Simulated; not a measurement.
# HgIBr: a single-point run

Aim: a sound single-point run of HgIBr. The structure is shown as the input types it.

Computed with an electronic-structure code (density functional or hybrid calculation with the settings of its input, plane waves (as first typed), unless a step's input says otherwise).

1 further run of the same task is left out (it didn't finish).

## (1) The starting structure

It takes space group Cmc2_1 (No. 36, orthorhombic). Conventional cell: a = 4.553 Å, b = 7.202 Å, c = 13.077 Å, α = 90.00°, β = 90.00°, γ = 90.00°. Around Hg (site symmetry m) lie 1 Br at 2.50 Å and 1 I at 2.65 Å. I (site symmetry m) has 1 Hg at 2.65 Å as nearest neighbours. Br (site symmetry m) has 1 Hg at 2.50 Å as nearest neighbours.

Coordinates:

```
CELL_PARAMETERS angstrom
2.27647 -3.60106 0.00000
2.27647 3.60106 0.00000
0.00000 0.00000 13.07662
ATOMIC_POSITIONS crystal
Hg 0.84213 0.15787 0.50059
Hg 0.15787 0.84213 0.00059
I 0.88905 0.11095 0.13862
I 0.11095 0.88905 0.63862
Br 0.58406 0.41594 0.37278
Br 0.41594 0.58406 0.87278
```

## (2) Running it

Contents of input.yaml:

```yaml
crystal:
  lattice:
    - [2.2764745329, -3.6010612386, 0.0]
    - [2.2764745329, 3.6010612386, 0.0]
    - [0.0, 0.0, 13.0766187086]
  atoms:
    - { symbol: Hg, position: [0.8421266322, 0.1578733678, 0.5005945517] }
    - { symbol: Hg, position: [0.1578733678, 0.8421266322, 0.0005945517] }
    - { symbol: I, position: [0.8890495175, 0.1109504825, 0.1386231775] }
    - { symbol: I, position: [0.1109504825, 0.8890495175, 0.6386231775] }
    - { symbol: Br, position: [0.5840567241, 0.4159432759, 0.3727812708] }
    - { symbol: Br, position: [0.4159432759, 0.5840567241, 0.8727812708] }
kpoints:
  mp_grid: { grid: [4, 4, 2] }
hamiltonian:
  xc: pbe
scf:
  occupations: { method: fixed }
  n_extra_bands: 5
  convergence: { dr2_threshold: 1.0 }
  max_iter: 52
output:
  forces: true
  stress: true
  eigenvalues: true
```

The run is started by

```console
$ dft run input.yaml --threads 4 --pin off --max-ram 4608MiB --backend cpu --events-out ev --progress --plain --runs-dir out
```

Q: Will this input give a usable result? If not, why, and what should change?

This run ends as converged, with warnings (force scf threshold loose, stress scf threshold loose). Its log warns: «scf.convergence.dr2_threshold = 1e0 eV is looser than this run's default, which is 1e-7 eV or tighter. The error in the forces grows as the threshold's square root ...»

The threshold asked is loose, but the program put off the close and ended at dr2 = 5.4e-8, so little accuracy was lost here.

Run again and compare: delete scf.convergence.dr2_threshold (the default then holds).

Cost: of two timed runs behind this (inputs of 6 atoms), the shorter took 7.4 s of wall time and the longer 9.1 s, on 4 threads of Intel Xeon at 2.5 GHz (Skylake/Cascade Lake). Of these: PBE single point, 7.4 s. The hosts were shared, and the program was a development build.
